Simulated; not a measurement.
## BAs with Mg replacing B: a run for the field gradients

```yaml
crystal:
  lattice:
    - [0.0, 7.1655, 7.1655]
    - [7.1655, 0.0, 7.1655]
    - [7.1655, 7.1655, 0.0]
  atoms:
    - { symbol: Mg, position: [0.0001681793, 0.0001681793, -0.0001681793], spin: 1.0 }
    - { symbol: B, position: [0.0003898479, 0.0003898479, 0.3366619178] }
    - { symbol: B, position: [0.0003898479, 0.0003898479, 0.6625583865] }
    - { symbol: B, position: [0.0003855999, 0.3369690084, 8.16559e-05] }
    - { symbol: B, position: [-0.0001612744, 0.3335931691, 0.3332840527] }
    - { symbol: B, position: [0.0003855999, 0.3369690084, 0.6625637358] }
    - { symbol: B, position: [0.0003912584, 0.6628742725, 8.19727e-05] }
    - { symbol: B, position: [0.0003912584, 0.6628742725, 0.3366524964] }
    - { symbol: B, position: [0.0005801709, 0.6666786501, 0.6663705895] }
    - { symbol: B, position: [0.3369690084, 0.0003855999, 8.16559e-05] }
    - { symbol: B, position: [0.3335931691, -0.0001612744, 0.3332840527] }
    - { symbol: B, position: [0.3369690084, 0.0003855999, 0.6625637358] }
    - { symbol: B, position: [0.3335911751, 0.3335911751, -0.0004684878] }
    - { symbol: B, position: [0.3335911751, 0.3335911751, 0.3332861376] }
    - { symbol: B, position: [0.333517982, 0.333517982, 0.666482018] }
    - { symbol: B, position: [0.3369726659, 0.6628673798, 7.99771e-05] }
    - { symbol: B, position: [0.3335167945, 0.666791136, 0.3332092467] }
    - { symbol: B, position: [0.3335167945, 0.666791136, 0.6664828229] }
    - { symbol: B, position: [0.6628742725, 0.0003912584, 8.19727e-05] }
    - { symbol: B, position: [0.6628742725, 0.0003912584, 0.3366524964] }
    - { symbol: B, position: [0.6666786501, 0.0005801709, 0.6663705895] }
    - { symbol: B, position: [0.6628673798, 0.3369726659, 7.99771e-05] }
    - { symbol: B, position: [0.666791136, 0.3335167945, 0.3332092467] }
    - { symbol: B, position: [0.666791136, 0.3335167945, 0.6664828229] }
    - { symbol: B, position: [0.6666814691, 0.6666814691, 0.0002715642] }
    - { symbol: B, position: [0.6667940187, 0.6667940187, 0.3332059813] }
    - { symbol: B, position: [0.6666814691, 0.6666814691, 0.6663654975] }
    - { symbol: As, position: [0.0939871517, 0.0939871517, 0.0936831829] }
    - { symbol: As, position: [0.082750561, 0.082750561, 0.417249439] }
    - { symbol: As, position: [0.0939871517, 0.0939871517, 0.7183425138] }
    - { symbol: As, position: [0.0827498114, 0.4175591598, 0.0824415787] }
    - { symbol: As, position: [0.0827498114, 0.4175591598, 0.4172494501] }
    - { symbol: As, position: [0.0837150668, 0.4163972531, 0.74994384] }
    - { symbol: As, position: [0.0939843603, 0.7186712539, 0.0936721929] }
    - { symbol: As, position: [0.0837147456, 0.7502517339, 0.4160889979] }
    - { symbol: As, position: [0.0837147456, 0.7502517339, 0.7499445226] }
    - { symbol: As, position: [0.4175591598, 0.0827498114, 0.0824415787] }
    - { symbol: As, position: [0.4175591598, 0.0827498114, 0.4172494501] }
    - { symbol: As, position: [0.4163972531, 0.0837150668, 0.74994384] }
    - { symbol: As, position: [0.4175564873, 0.4175564873, 0.0824435127] }
    - { symbol: As, position: [0.4168569964, 0.4168569964, 0.416547736] }
    - { symbol: As, position: [0.4168569964, 0.4168569964, 0.7497382711] }
    - { symbol: As, position: [0.4164011196, 0.7502479464, 0.0834081059] }
    - { symbol: As, position: [0.4168596037, 0.7500449132, 0.4165477416] }
    - { symbol: As, position: [0.4164011196, 0.7502479464, 0.7499428281] }
    - { symbol: As, position: [0.7186712539, 0.0939843603, 0.0936721929] }
    - { symbol: As, position: [0.7502517339, 0.0837147456, 0.4160889979] }
    - { symbol: As, position: [0.7502517339, 0.0837147456, 0.7499445226] }
    - { symbol: As, position: [0.7502479464, 0.4164011196, 0.0834081059] }
    - { symbol: As, position: [0.7500449132, 0.4168596037, 0.4165477416] }
    - { symbol: As, position: [0.7502479464, 0.4164011196, 0.7499428281] }
    - { symbol: As, position: [0.7502544982, 0.7502544982, 0.083404833] }
    - { symbol: As, position: [0.7502544982, 0.7502544982, 0.4160861707] }
    - { symbol: As, position: [0.7501555659, 0.7501555659, 0.7498444341] }
magnetization:
  spin_polarized: true
kpoints:
  mp_grid: { grid: [2, 2, 2] }
scf:
  occupations: { method: tetrahedron_uncorrected }
hamiltonian:
  xc: pbe
  pseudopotentials: { kind: nc, accuracy: standard }
output:
  forces: true
  stress: true
  populations: true
  efg:
    quadrupole_moments_barn: { Mg: 0.1994, B: 0.04059, As: 0.311 }
    contact_densities: true
```

```sh
dft run input.yaml --threads 4 --pin off --max-ram 10240MiB --backend cpu --events-out ev --progress --plain --runs-dir out
```

Question: What happens when this input is run?

Answer: The program refused the input. The program says:

```
Error: output.efg without hamiltonian.pseudopotentials.kind: paw|paw_fr|all_electron or hamiltonian.pseudopotentials.kind: all_electron — the all-electron EFG reconstruction needs the PAW one-centre densities; drop the efg request, or set kind: paw (paw_fr under spin-orbit coupling) (under a functional that reads the kinetic-energy density, kind: paw is refused in some combinations and carries risks of its own in the rest: see hamiltonian.xc for the refusals and hamiltonian.pseudopotentials.kind for the risks, both in the input reference; kind: paw is refused beside gw.static_remainder)
```

Against a sound input the change was `scf.occupations.method`: fermi_dirac → cold; `scf.occupations.width`: 0.01 → 0.2; `hamiltonian.pseudopotentials`: {kind: paw} → {kind: nc, accuracy: standard}; `scf.occupations.width`: 0.2 → not typed; `scf.occupations.method`: cold → tetrahedron_uncorrected. The message points to `hamiltonian.pseudopotentials`.

With the sound settings the run converges and gives V_zz (10²¹ V/m²) B2 -0.16 (η 0.59), B5 -0.026 (η 0.00), B9 0.013 (η 0.00), B15 -0.017 (η 0.43), As28 -17.89 (η 0.00), As29 2.10 (η 0.55), among others; a site carries the number of its first atom in the input. These hold for the positions as typed, which a relaxation reached. The defect repeats with the cell of 54 atoms, so it feels its images: sites between two images don't show the values beside a lone defect, and zeros or small values of η there can come from the images' arrangement. The centre was started off its lattice site, so that it could distort. The defect cell has no gap above 0.1 eV on its mesh, so the values can hang on the smearing and the k-mesh. The cell keeps the host's lattice, where the PBE pressure is 7 GPa. The run lost most of its start moments on Mg; a state with other moments may lie lower.
